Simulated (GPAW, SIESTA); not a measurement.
Given: the input of a run of GPAW 26.7.0 (ASE script) on Ti2SnC. The cell comes from a database or a generator and needn't be the stable form of this composition.

Contents of run.py:

```python
from ase import Atoms
from ase.dft.bandgap import bandgap
from ase.io import write
from ase.units import GPa
from gpaw import GPAW, PW, setup_paths

setup_paths.insert(0, '.')

atoms = Atoms(['Sn', 'Sn', 'Ti', 'Ti', 'Ti', 'Ti', 'C', 'C'],
              cell=[[3.170173017, 0.0, 0.0],
                    [-1.5850865085, 2.7454503671, 0.0],
                    [0.0, 0.0, 13.6952021]],
              scaled_positions=[[0.6666666667, 0.3333333333, 0.25],
                                [0.3333333333, 0.6666666667, 0.75],
                                [0.6666666667, 0.3333333333, 0.91865634],
                                [0.6666666667, 0.3333333333, 0.58134366],
                                [0.3333333333, 0.6666666667, 0.41865634],
                                [0.3333333333, 0.6666666667, 0.08134366],
                                [0.0, 0.0, 0.5],
                                [0.0, 0.0, 0.0]],
              pbc=True)

calc = GPAW(mode=PW(800),
            xc='PBEsol',
            kpts={'size': (10, 10, 2), 'gamma': True},
            occupations={'name': 'fermi-dirac', 'width': 0.05},
            nbands=71,
            convergence={'density': 1e-05, 'energy': 1e-05},
            maxiter=150,
            txt='gpaw.txt')
atoms.calc = calc
energy = atoms.get_potential_energy()
forces = atoms.get_forces()
stress = atoms.get_stress()
calc.write('gs.gpw')
write('result.traj', atoms)
print(f'Energy: {energy:.6f} eV')
print('Forces (eV/A):')
print(forces.round(4))
print('Stress (GPa):', (stress / GPa).round(3))
print('Fermi level:', round(calc.get_fermi_level(), 4), 'eV')
print(f'Gap: {bandgap(calc)[0]:.4f} eV, direct: {bandgap(calc, direct=True)[0]:.4f} eV')
```

Potentials or basis: PAW data sets generated in the run's folder for this functional, pw.

Run with:

```console
$ gpaw-setup -f PBEsol C Sn Ti
$ OMP_NUM_THREADS=1 python run.py
```

Problem. Set up the same calculation for SIESTA 5.4.2. Potentials or basis there: files PseudoDojo sr-pbesol-0.4.1-standard, DZP (energy shift 0.003 Ry; two zetas on semicore shells).

Solution. As run (cutoffs and basis follow the program's own potentials, and thresholds, step limits or extra output files can differ):

The input Ti2SnC.fdf:

```
SystemName                      Ti2SnC
SystemLabel                     Ti2SnC
NumberOfSpecies                 3
NumberOfAtoms                   8
%block ChemicalSpeciesLabel
  1  50 Sn
  2  22 Ti
  3   6 C
%endblock ChemicalSpeciesLabel

LatticeConstant                 1.0 Ang
%block LatticeVectors
     3.1701730170     0.0000000000     0.0000000000
    -1.5850865085     2.7454503671     0.0000000000
     0.0000000000     0.0000000000    13.6952021000
%endblock LatticeVectors
AtomicCoordinatesFormat         Fractional
%block AtomicCoordinatesAndAtomicSpecies
     0.6666666667     0.3333333333     0.2500000000  1  Sn
     0.3333333333     0.6666666667     0.7500000000  1  Sn
     0.6666666667     0.3333333333     0.9186563400  2  Ti
     0.6666666667     0.3333333333     0.5813436600  2  Ti
     0.3333333333     0.6666666667     0.4186563400  2  Ti
     0.3333333333     0.6666666667     0.0813436600  2  Ti
     0.0000000000     0.0000000000     0.5000000000  3  C
     0.0000000000     0.0000000000     0.0000000000  3  C
%endblock AtomicCoordinatesAndAtomicSpecies

%block kgrid.MonkhorstPack
   10   0   0  0.0
    0  10   0  0.0
    0   0   2  0.0
%endblock kgrid.MonkhorstPack
XC.Functional                   GGA
XC.Authors                      PBEsol
PAO.BasisSize                   DZP
PAO.EnergyShift                 0.003 Ry
Mesh.Cutoff                     800 Ry
OccupationFunction              FD
ElectronicTemperature           0.05 eV
MaxSCFIterations                120
SCF.MustConverge                false
SCF.Mixer.Method                Pulay
SCF.Mixer.Weight                0.25
SCF.Mixer.History               8
SCF.DM.Tolerance                5.0e-05
SCF.H.Tolerance                 1.0e-03 eV
WriteForces                     true
Charge.Mulliken                 end
%block PAO.Basis
  Sn 4
  n=5 0 2
    6.406 0.000
  n=5 1 2
    8.599 0.000
  n=4 2 2
    3.767 0.000
  n=5 2 1
    8.599
  Ti 5
  n=3 0 2
    3.151 0.000
  n=4 0 2
    8.703 0.000
  n=3 1 2
    3.568 0.000
  n=4 1 1
    8.703
  n=3 2 2
    6.267 0.000
%endblock PAO.Basis
```

Potentials or basis: PseudoDojo 0.4 standard (PBEsol files), converted to PSML, two zetas on semicore shells, DZP (energy shift 0.003 Ry; two zetas on semicore shells).

Run with:

```sh
$ siesta < Ti2SnC.fdf > Ti2SnC.out 2>&1
```

Both were run:

|  | GPAW | SIESTA |
| --- | --- | --- |
| Pressure | -3.8 GPa | -3.0 GPa |
| Largest force | 0.158 eV/Å | 0.164 eV/Å |

Pressure is positive in compression.

Wall-clock times with 8 atoms in the input: PBEsol single point in GPAW, 5 min on one thread of Arm Neoverse V2. The times give a sense of scale. The hosts were shared with other jobs, which can slow a run.
